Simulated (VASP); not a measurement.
LaPb2 in VASP: convergence with ENAUG

Crystal: LaPb2.

```
CELL_PARAMETERS angstrom
-2.06634 2.06634 5.63845
2.06634 -2.06634 5.63845
2.06634 2.06634 -5.63845
ATOMIC_POSITIONS crystal
Pb 0.68300 0.68540 0.99699
Pb 0.31172 0.31772 0.00197
La 0.99976 0.00620 0.00211
```

The cell comes from a database or a generator and needn't be the stable form of this composition.

The cell isn't the ideal one: atoms moved at random, drawn with an rms of 0.02 Å.

* Program: VASP 6.6.1
* Task: single point
* Functional: PBEsol
* Potentials or basis: VASP PAW PBE potentials, release 64 (Pb_d, La)
* Cutoff: 520 eV
* k mesh: 7 × 7 × 7
* Occupations: methfessel-paxton, width 0.1 eV
* Spin: no spin polarisation

These are the settings of the first run; the series varies ENAUG, with any setting tied to it.

Hardware: 1 thread of Intel(R) Xeon(R) 6975P-C (Granite Rapids), with other jobs on the host.

| ENAUG | energy less the tightest run, at zero smearing (meV/atom) | largest force (eV/Å) | SCF cycles | CPU time (s) | peak memory (GiB) |
| --- | --- | --- | --- | --- | --- |
| 300 | -0.13 | 0.074 | 15 | 180 | 0.48 |
| 400 | -0.01 | 0.077 | 15 | 190 | 0.47 |
| 500 | 0.02 | 0.078 | 15 | 190 | 0.48 |
| 700 | 0.01 | 0.078 | 15 | 210 | 0.49 |
| 900 | 0.00 | 0.078 | 15 | 210 | 0.51 |
| 1200 | 0.00 | 0.078 | 15 | 210 | 0.53 |
| 1600 | 0.00 | 0.078 | 15 | 190 | 0.57 |

Against the tightest run, the energy stays within 1 meV/atom from 300 on; the largest force stays within 0.005 eV/Å from 300 on. The tightest run that finished is the yardstick and may itself not be fully converged.

Caveat, for the tightest run too: the PAW data sets were made with another functional, which shifts forces and pressure a little. Spin-orbit coupling is left out, which matters for the levels of La, Pb.
